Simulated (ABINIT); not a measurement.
A calculation with ABINIT 10.8.3 (patched build) of BN (native input, structure typed inline):

run.abi

```
# Pseudopotentials
pp_dirpath "./"
pseudos "B.GGA_PBE-JTH.xml, N.GGA_PBE-JTH.xml"

# Structure
acell 3*1.0 Angstrom
rprim
    -0.1667773300     1.8245355300     2.1783345400
     1.7458935900     0.1381990300     1.8733581800
     1.7792443000     1.5529098800     0.1048483200
ntypat 2
znucl 5 7
natom 2
typat 1 2
xred
     0.0043507200     0.9968376600     0.9967101800
     0.7456492800     0.7531623400     0.7532898200
chkprim 0
chksymtnons 0
tolsym 1.0e-6

# Plane-wave basis
ecut 26.0
pawecutdg 48.0
pawxcdev 0
pawovlp 30

# k points
kptopt 1
ngkpt 11 14 14
nshiftk 1
shiftk 0.0 0.0 0.0

# Exchange and correlation
ixc 11

# Bands and occupations
nband 8
occopt 3
tsmear 0.05 eV

# SCF cycle
nstep 100
tolvrs 1.0e-9

# Output
iomode 3
prtwf 0
prtden 0
prteig 0
prtebands 0
enunit 2
```

Potentials or basis: JTH PAW PBE v2.0.

Launch:

```sh
$ abinit run.abi > log 2>&1
```

The cell comes from a database or a generator and needn't be the stable form of this composition.

Task: Write the same calculation in another form: ASE script, structure typed inline.

Result: As run:

The input run.py:

```python
import json, os
import numpy as np
from ase.units import GPa
from ase.calculators.abinit import Abinit, AbinitProfile
from ase import Atoms

atoms = Atoms(['B', 'N'],
              cell=[[-0.16677733, 1.82453553, 2.17833454], [1.74589359, 0.13819903, 1.87335818], [1.7792443, 1.55290988, 0.10484832]],
              scaled_positions=[[0.00435072, 0.99683766, 0.99671018], [0.74564928, 0.75316234, 0.75328982]],
              pbc=True)

profile = AbinitProfile(command='abinit', pp_paths=[os.path.abspath('pseudos')])
params = dict(
    pps='pawxml', xc='PBE',
    chksymtnons=0,
    tolsym=1e-06,
    ecut=707.496,
    pawecutdg=1306.1465,
    pawxcdev=0,
    pawovlp=30,
    kptopt=1,
    ngkpt=[11, 14, 14],
    nshiftk=1,
    shiftk=[0.0, 0.0, 0.0],
    ixc=11,
    nband=8,
    occopt=3,
    tsmear=0.05,
    nstep=100,
    tolvrs=1e-09,
    prtwf=0,
    prtden=0,
)

atoms.calc = Abinit(profile=profile, directory='run', **params)
energy = atoms.get_potential_energy()
forces = atoms.get_forces()
stress = atoms.get_stress()
print(f'energy {energy:.6f} eV')
print('forces (eV/A)')
print(np.round(forces, 5))
print('stress (GPa, Voigt, tension positive)', np.round(stress / GPa, 4))
json.dump(dict(energy=energy, forces=forces.tolist(), stress=stress.tolist(), cell=atoms.cell.tolist(), frac=atoms.get_scaled_positions(wrap=False).tolist()), open('results.json', 'w'))
```

Potentials or basis: JTH PAW PBE v2.0.

Command:

```console
$ python run.py
```

Both were run:

|  | native input, structure typed inline | ASE script, structure typed inline |
| --- | --- | --- |
| Pressure | 29.3 GPa | 29.3 GPa |
| Largest force | 1.494 eV/Å | 1.494 eV/Å |
| Band gap on the k mesh | 1.24 eV, indirect (least direct gap 2.16 eV) | 1.24 eV, indirect (least direct gap 2.16 eV) |

Keys that steer only the numerical path or the files written may differ.

Caveat: the pressure on the cell as given is tens of GPa; an odd mesh through Γ misses points on the zone boundary, where band edges often lie; forces of over 1 eV/Å show positions far from the minimum, so gaps and moduli don't describe the material at rest; the atomic spheres overlap.

Run times: of two timed runs behind this (PBE single point; inputs of 2 atoms), the shorter took 2.2 min of wall time and the longer 2.3 min, on one thread of Arm Neoverse V1. The hosts were shared, so the times are rough.
